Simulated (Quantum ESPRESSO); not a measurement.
# NaBi (P4/mmm) in Quantum ESPRESSO: convergence with k mesh

Aim: find how far k mesh must go before the results for NaBi settle, at PBE. This setting moves, with any that are tied to it; all else stays.

Everything below comes from runs of Quantum ESPRESSO 7.5. Logs are shortened: lines on timing, memory, paths and dates and some standing lists are left out, and cuts for length are marked.

## 1. The crystal as given

The structure is tetragonal, space group P4/mmm (No. 123). Conventional cell: a = 3.405 Å, b = 3.405 Å, c = 4.867 Å, α = 90.00°, β = 90.00°, γ = 90.00°. Bi (site symmetry 4/mmm) has 4 Bi at 3.41 Å and 8 Na at 3.42 Å as nearest neighbours. Na (site symmetry 4/mmm) is surrounded by 4 Na at 3.41 Å and 8 Bi at 3.42 Å.

The cell is a database's computed one.

## 2. With k mesh 1 × 1 × 1

Input file pw.in:

```
&CONTROL
  calculation = 'scf'
  prefix = 'pwscf'
  outdir = './tmp'
  pseudo_dir = './pseudo'
  tprnfor = .true.
  tstress = .true.
  disk_io = 'nowf'
/
&SYSTEM
  ibrav = 0
  nat = 2
  ntyp = 2
  ecutwfc = 55
  ecutrho = 440
  nbnd = 19
  occupations = 'smearing'
  smearing = 'gaussian'
  degauss = 0.00734986
/
&ELECTRONS
  conv_thr = 4d-10
  electron_maxstep = 120
  mixing_beta = 0.5
/
ATOMIC_SPECIES
Bi   208.9804 Bi_pbe_v1.uspp.F.UPF
Na    22.9898 na_pbe_v1.5.uspp.F.UPF
CELL_PARAMETERS angstrom
   3.4052036200    0.0000000000    0.0000000000
   0.0000000000    3.4052036200    0.0000000000
   0.0000000000    0.0000000000    4.8671386200
ATOMIC_POSITIONS crystal
Bi     0.0000000000    0.0000000000    0.0000000000
Na     0.5000000000    0.5000000000    0.5000000000
K_POINTS automatic
1 1 1 0 0 0
```

Potentials or basis: SSSP 1.3 efficiency PBE.

The run is started by

```bash
$ OMP_NUM_THREADS=1 pw.x -in pw.in > pw.out
```

pw.out:

```text
This program is part of the open-source Quantum ESPRESSO suite
     for quantum simulation of materials; please cite
         "P. Giannozzi et al., J. Phys.:Condens. Matter 21 395502 (2009);
         "P. Giannozzi et al., J. Phys.:Condens. Matter 29 465901 (2017);
         "P. Giannozzi et al., J. Chem. Phys. 152 154105 (2020);
     in publications or presentations arising from this work. More details at

     Message from routine setup:
     using ibrav=0 with symmetry is DISCOURAGED, use correct ibrav instead

     G-vector sticks info
     --------------------
     sticks:   dense  smooth     PW     G-vecs:    dense   smooth      PW
     Sum        1457     725    177                59429    21023    2637

     Using Slab Decomposition

     bravais-lattice index     =            0
     lattice parameter (alat)  =       6.4349  a.u.
     unit-cell volume          =     380.8522 (a.u.)^3
     number of atoms/cell      =            2
     number of atomic types    =            2
     number of electrons       =        24.00
     number of Kohn-Sham states=           19
     kinetic-energy cutoff     =      55.0000  Ry
     charge density cutoff     =     440.0000  Ry
     scf convergence threshold =      4.0E-10
     mixing beta               =       0.5000
     number of iterations used =            8  plain     mixing
     Exchange-correlation=  SLA  PW   PBX  PBC
                           (   1   4   3   4   0   0   0)

     celldm(1)=   6.434902  celldm(2)=   0.000000  celldm(3)=   0.000000
     celldm(4)=   0.000000  celldm(5)=   0.000000  celldm(6)=   0.000000

     crystal axes: (cart. coord. in units of alat)
               a(1) = (   1.000000   0.000000   0.000000 )
               a(2) = (   0.000000   1.000000   0.000000 )
               a(3) = (   0.000000   0.000000   1.429324 )

     reciprocal axes: (cart. coord. in units 2 pi/alat)
               b(1) = (  1.000000  0.000000  0.000000 )
               b(2) = (  0.000000  1.000000  0.000000 )
               b(3) = (  0.000000  0.000000  0.699632 )

     PseudoPot. # 1 for Bi read from file:
     Bi_pbe_v1.uspp.F.UPF
     Pseudo is Ultrasoft + core correction, Zval = 15.0
     Generated by new atomic code, or converted to UPF format
     Using radial grid of  899 points,  6 beta functions with:
                l(1) =   0
                l(2) =   0
                l(3) =   1
                l(4) =   1
                l(5) =   2
                l(6) =   2
     Q(r) pseudized with  6 coefficients,  rinner =    1.000   1.000   1.000
                                                       1.000   1.000

     PseudoPot. # 2 for Na read from file:
     na_pbe_v1.5.uspp.F.UPF
     Pseudo is Ultrasoft, Zval =  9.0
     Generated by new atomic code, or converted to UPF format
     Using radial grid of  819 points,  5 beta functions with:
                l(1) =   0
                l(2) =   0
                l(3) =   1
                l(4) =   1
                l(5) =   2
     Q(r) pseudized with  8 coefficients,  rinner =    1.250   1.250   1.250
                                                       1.250   1.250

     atomic species   valence    mass     pseudopotential
     Bi               15.00   208.98040     Bi( 1.00)
     Na                9.00    22.98980     Na( 1.00)

     16 Sym. Ops., with inversion, found

   Cartesian axes

     site n.     atom                  positions (alat units)
         1        Bi     tau(   1) = (   0.0000000   0.0000000   0.0000000  )
         2        Na     tau(   2) = (   0.5000000   0.5000000   0.7146619  )

     number of k points=     1  Gaussian smearing, width (Ry)=  0.0073
                       cart. coord. in units 2pi/alat
        k(    1) = (   0.0000000   0.0000000   0.0000000), wk =   2.0000000

     Dense  grid:    59429 G-vectors     FFT dimensions: (  45,  45,  64)

     Smooth grid:    21023 G-vectors     FFT dimensions: (  32,  32,  45)

     Check: negative core charge=   -0.000002

     Initial potential from superposition of free atoms

     starting charge      22.9937, renormalised to      24.0000

     negative rho (up, down):  4.173E-02 0.000E+00
     Starting wfcs are   14 randomized atomic wfcs +    5 random wfcs

     Self-consistent Calculation

     iteration #  1     ecut=    55.00 Ry     beta= 0.50
     Davidson diagonalization with overlap
     ethr =  1.00E-02,  avg # of iterations = 12.0

     negative rho (up, down):  3.916E-02 0.000E+00

     total energy              =    -280.08594819 Ry
     estimated scf accuracy    <       1.05557302 Ry

     iteration #  2     ecut=    55.00 Ry     beta= 0.50
     Davidson diagonalization with overlap
     ethr =  4.40E-03,  avg # of iterations =  2.0

     negative rho (up, down):  4.193E-02 0.000E+00

     total energy              =    -280.21210500 Ry
     estimated scf accuracy    <       0.49648414 Ry

     iteration #  3     ecut=    55.00 Ry     beta= 0.50
     Davidson diagonalization with overlap
     ethr =  2.07E-03,  avg # of iterations =  2.0

     negative rho (up, down):  4.180E-02 0.000E+00

     total energy              =    -280.27568597 Ry
     estimated scf accuracy    <       0.25757762 Ry

     iteration #  4     ecut=    55.00 Ry     beta= 0.50
     Davidson diagonalization with overlap
     ethr =  1.07E-03,  avg # of iterations =  1.0

     negative rho (up, down):  4.348E-02 0.000E+00

     total energy              =    -280.24719524 Ry
     estimated scf accuracy    <       0.14067034 Ry

     iteration #  5     ecut=    55.00 Ry     beta= 0.50
     Davidson diagonalization with overlap
     ethr =  5.86E-04,  avg # of iterations =  1.0

     negative rho (up, down):  4.308E-02 0.000E+00

     total energy              =    -280.31299887 Ry
     estimated scf accuracy    <       0.25541901 Ry
[... 136 lines left out ...]
     iteration # 21     ecut=    55.00 Ry     beta= 0.50
     Davidson diagonalization with overlap
     ethr =  1.96E-07,  avg # of iterations =  1.0

     negative rho (up, down):  4.251E-02 0.000E+00

     total energy              =    -280.29235875 Ry
     estimated scf accuracy    <          2.6E-09 Ry

     iteration # 22     ecut=    55.00 Ry     beta= 0.50
     Davidson diagonalization with overlap
     ethr =  1.08E-11,  avg # of iterations =  5.0

     negative rho (up, down):  4.251E-02 0.000E+00

     total energy              =    -280.29235875 Ry
     estimated scf accuracy    <       0.00000043 Ry

     iteration # 23     ecut=    55.00 Ry     beta= 0.50
     Davidson diagonalization with overlap
     ethr =  1.08E-11,  avg # of iterations =  2.0

     negative rho (up, down):  4.251E-02 0.000E+00

     total energy              =    -280.29235876 Ry
     estimated scf accuracy    <       0.00000001 Ry

     iteration # 24     ecut=    55.00 Ry     beta= 0.50
     Davidson diagonalization with overlap
     ethr =  1.08E-11,  avg # of iterations =  1.0

     negative rho (up, down):  4.251E-02 0.000E+00

     End of self-consistent calculation

          k = 0.0000 0.0000 0.0000 (  2637 PWs)   bands (ev):

   -42.4072 -17.3011 -17.0544 -16.6034 -16.6034 -16.5942 -14.4562 -14.2942
   -14.2942  -5.7221   5.2719   9.0392   9.1103   9.1103  13.1045  13.7495
    18.8891  18.9725  20.1876

     the Fermi energy is     9.0534 ev

!    total energy              =    -280.29235876 Ry
     estimated scf accuracy    <          1.6E-10 Ry
     smearing contrib. (-TS)   =      -0.01006197 Ry
     internal energy E=F+TS    =    -280.28229679 Ry

     The total energy is F=E-TS. E is the sum of the following terms:
     one-electron contribution =    -125.74593816 Ry
     hartree contribution      =      73.40099749 Ry
     xc contribution           =     -78.94863997 Ry
     ewald contribution        =    -148.98871615 Ry

     convergence has been achieved in  24 iterations

     negative rho (up, down):  4.251E-02 0.000E+00

     Forces acting on atoms (cartesian axes, Ry/au):

     atom    1 type  1   force =     0.00000000    0.00000000    0.00000000
     atom    2 type  2   force =     0.00000000    0.00000000    0.00000000

     Total force =     0.000000     Total SCF correction =     0.000000

     Computing stress (Cartesian axis) and pressure

     negative rho (up, down):  4.251E-02 0.000E+00
          total   stress  (Ry/bohr**3)                   (kbar)     P=       70.29
  -0.00102030   0.00000000   0.00000000         -150.09        0.00        0.00
   0.00000000  -0.00102030   0.00000000            0.00     -150.09        0.00
   0.00000000   0.00000000   0.00347411            0.00        0.00      511.06

=------------------------------------------------------------------------------=
   JOB DONE.
=------------------------------------------------------------------------------=
```

Wall time 19 s (1 thread of Intel Xeon Platinum 8488C (Sapphire Rapids), shared host); peak memory 0.24 GiB.

Results:

* Free energy: -3813.5718 eV
* Pressure: 7.0 GPa

## 3. With k mesh 2 × 2 × 2

Changes to pw.in since step 2:

```diff
@@ -36,2 +36,2 @@
 K_POINTS automatic
-1 1 1 0 0 0
+2 2 2 0 0 0
```

Potentials or basis: SSSP 1.3 efficiency PBE.

The run is started by

```bash
$ OMP_NUM_THREADS=1 pw.x -in pw.in > pw.out
```

Run time: 17 s. Hardware: 1 thread of Intel Xeon Platinum 8488C (Sapphire Rapids), shared host; peak memory 0.25 GiB.

What came out:

```yaml
Free_energy: -3819.4199 eV
Pressure: -1.8 GPa
```

## 4. With k mesh 4 × 4 × 3

Changes to pw.in since step 3:

```diff
@@ -36,2 +36,2 @@
 K_POINTS automatic
-2 2 2 0 0 0
+4 4 3 0 0 0
```

The run is started by

```bash
$ OMP_NUM_THREADS=1 pw.x -in pw.in > pw.out
```

Wall time 20 s (1 thread of Intel Xeon Platinum 8488C (Sapphire Rapids), shared host); peak memory 0.25 GiB.

Results:

```yaml
Free_energy: -3818.3575 eV
Pressure: 2.2 GPa
Band_gap_on_the_k_mesh: none (metal or under the smearing width)
```

## 5. With k mesh 5 × 5 × 4

Changes to pw.in since step 4:

```diff
@@ -36,2 +36,2 @@
 K_POINTS automatic
-4 4 3 0 0 0
+5 5 4 0 0 0
```

The run is started by

```bash
$ OMP_NUM_THREADS=1 pw.x -in pw.in > pw.out
```

Run time: 17 s. Hardware: 1 thread of Intel Xeon Platinum 8488C (Sapphire Rapids), shared host; peak memory 0.25 GiB.

What came out:

* Free energy: -3818.4514 eV
* Pressure: 1.7 GPa
* Band gap on the k mesh: none (metal or under the smearing width)

## 6. With k mesh 6 × 6 × 4

Changes to pw.in since step 5:

```diff
@@ -36,2 +36,2 @@
 K_POINTS automatic
-5 5 4 0 0 0
+6 6 4 0 0 0
```

Potentials or basis: SSSP 1.3 efficiency PBE.

The run is started by

```bash
$ OMP_NUM_THREADS=1 pw.x -in pw.in > pw.out
```

Run time: 20 s. Hardware: 1 thread of Intel Xeon Platinum 8488C (Sapphire Rapids), shared host; peak memory 0.26 GiB.

The run converged. Its results:

- Free energy: -3818.6389 eV
- Pressure: 0.9 GPa
- Band gap on the k mesh: none (metal or under the smearing width)

## 7. With k mesh 7 × 7 × 5

Changes to pw.in since step 6:

```diff
@@ -36,2 +36,2 @@
 K_POINTS automatic
-6 6 4 0 0 0
+7 7 5 0 0 0
```

The run is started by

```bash
$ OMP_NUM_THREADS=1 pw.x -in pw.in > pw.out
```

Run time: 21 s. Hardware: 1 thread of Intel Xeon Platinum 8488C (Sapphire Rapids), shared host; peak memory 0.27 GiB.

It converged, with:

```
Free energy            : -3818.6780 eV
Pressure               : 0.9 GPa
Band gap on the k mesh : none (metal or under the smearing width)
```

## 8. With k mesh 8 × 8 × 6

Changes to pw.in since step 7:

```diff
@@ -36,2 +36,2 @@
 K_POINTS automatic
-7 7 5 0 0 0
+8 8 6 0 0 0
```

The run is started by

```bash
$ OMP_NUM_THREADS=1 pw.x -in pw.in > pw.out
```

It took 33 s on 1 thread of Intel Xeon Platinum 8488C (Sapphire Rapids), shared host; peak memory 0.29 GiB.

Results (log left out):

- Free energy: -3818.6493 eV
- Pressure: 0.8 GPa
- Band gap on the k mesh: none (metal or under the smearing width)

## 9. With k mesh 10 × 10 × 7

Changes to pw.in since step 8:

```diff
@@ -36,2 +36,2 @@
 K_POINTS automatic
-8 8 6 0 0 0
+10 10 7 0 0 0
```

Potentials or basis: SSSP 1.3 efficiency PBE.

The run is started by

```bash
$ OMP_NUM_THREADS=1 pw.x -in pw.in > pw.out
```

It took 42 s on 1 thread of Intel Xeon Platinum 8488C (Sapphire Rapids), shared host; peak memory 0.3 GiB.

The run converged. Its results:

* Free energy: -3818.6373 eV
* Pressure: 1.0 GPa
* Band gap on the k mesh: none (metal or under the smearing width)

## 10. With k mesh 11 × 11 × 8

Changes to pw.in since step 9:

```diff
@@ -36,2 +36,2 @@
 K_POINTS automatic
-10 10 7 0 0 0
+11 11 8 0 0 0
```

The run is started by

```bash
$ OMP_NUM_THREADS=1 pw.x -in pw.in > pw.out
```

Run time: 52 s. Hardware: 1 thread of Intel Xeon Platinum 8488C (Sapphire Rapids), shared host; peak memory 0.32 GiB.

The run converged. Its results:

```yaml
Free_energy: -3818.6285 eV
Pressure: 1.0 GPa
Band_gap_on_the_k_mesh: none (metal or under the smearing width)
```

## 11. Result

| k mesh | energy less the tightest run, at zero smearing (meV/atom) | pressure (GPa) | SCF cycles | CPU time (s) | peak memory (GiB) |
| --- | --- | --- | --- | --- | --- |
| 1 × 1 × 1 | 2561.24 | 7.03 | 24 | 19 | 0.24 |
| 2 × 2 × 2 | -397.04 | -1.84 | 10 | 17 | 0.25 |
| 4 × 4 × 3 | 136.93 | 2.20 | 9 | 20 | 0.25 |
| 5 × 5 × 4 | 90.22 | 1.68 | 10 | 17 | 0.25 |
| 6 × 6 × 4 | -5.60 | 0.88 | 9 | 20 | 0.26 |
| 7 × 7 × 5 | -24.18 | 0.86 | 9 | 21 | 0.27 |
| 8 × 8 × 6 | -10.66 | 0.78 | 9 | 33 | 0.29 |
| 10 × 10 × 7 | -4.62 | 1.03 | 9 | 42 | 0.3 |
| 11 × 11 × 8 | 0.00 | 0.97 | 9 | 52 | 0.32 |

Against the tightest run, the pressure stays within 0.1 GPa from 10 × 10 × 7 on. Not settled before the last step: the energy (to 1 meV/atom). Meshes of other sizes hit other points, so gaps and Fermi surfaces needn't settle smoothly. The tightest run that finished is the yardstick and may itself not be fully converged.

Caveats: spin-orbit coupling is left out, which moves the levels of the heavy elements.
